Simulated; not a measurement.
# ScF₃: do energies and stresses tell the same story?

All numbers below come from DFT r2SCAN, scalar-relativistic, plane waves, PAW.

Settings: cutoff 500 eV, Γ-centred mesh 6×6×6 on the computed 4-atom cell, Gaussian smearing of 0.02 eV; no spin polarisation.

Relaxed cell: Pm-3m, a = 4.030 Å, b = 4.030 Å, c = 4.030 Å, α = 90.00°, β = 90.00°, γ = 90.00°, 4 atoms in the primitive cell.

Energies at zero smearing and pressures from the stress tensor, at volumes with shape and atoms relaxed:
```json
{"V (Å³/atom)": "14.403", "E − E(first) (meV/atom)": "0.00", "P (GPa)": "16.64"}
{"V (Å³/atom)": "14.893", "E − E(first) (meV/atom)": "-42.74", "P (GPa)": "11.41"}
{"V (Å³/atom)": "15.384", "E − E(first) (meV/atom)": "-70.75", "P (GPa)": "6.98"}
{"V (Å³/atom)": "15.875", "E − E(first) (meV/atom)": "-86.19", "P (GPa)": "3.21"}
{"V (Å³/atom)": "16.366", "E − E(first) (meV/atom)": "-90.98", "P (GPa)": "0.00"}
{"V (Å³/atom)": "16.857", "E − E(first) (meV/atom)": "-86.72", "P (GPa)": "-2.72"}
{"V (Å³/atom)": "17.348", "E − E(first) (meV/atom)": "-74.70", "P (GPa)": "-5.05"}
{"V (Å³/atom)": "18.003", "E − E(first) (meV/atom)": "-48.68", "P (GPa)": "-7.61"}
```

Check P = −dE/dV between neighbouring volumes, and get the bulk modulus from the pressures alone.

With 1 eV/Å³ = 160.2 GPa:
```json
{"middle V (Å³/atom)": "14.648", "−ΔE/ΔV (GPa)": "13.947", "mean P (GPa)": "14.027"}
{"middle V (Å³/atom)": "15.139", "−ΔE/ΔV (GPa)": "9.139", "mean P (GPa)": "9.195"}
{"middle V (Å³/atom)": "15.630", "−ΔE/ΔV (GPa)": "5.040", "mean P (GPa)": "5.093"}
{"middle V (Å³/atom)": "16.121", "−ΔE/ΔV (GPa)": "1.560", "mean P (GPa)": "1.606"}
{"middle V (Å³/atom)": "16.612", "−ΔE/ΔV (GPa)": "-1.390", "mean P (GPa)": "-1.360"}
{"middle V (Å³/atom)": "17.103", "−ΔE/ΔV (GPa)": "-3.923", "mean P (GPa)": "-3.885"}
{"middle V (Å³/atom)": "17.676", "−ΔE/ΔV (GPa)": "-6.366", "mean P (GPa)": "-6.329"}
```

The two differ by 0.08 GPa at most. The mean of two end pressures misses the average over a step by about ΔV² P″/12, up to 0.07 GPa here; with that taken off 0.01 GPa remains. Around V = 16.366 Å³/atom, the two neighbours give B = −V ΔP/ΔV = 16.366 × 5.93 / 0.982 = 98.9 GPa, against B0 = 98.3 GPa from the Birch–Murnaghan fit of the energies.

Cost: 9 runs of about 1.4 core-minutes in all, on Intel Xeon Platinum 8488C (Sapphire Rapids) (shared hosts).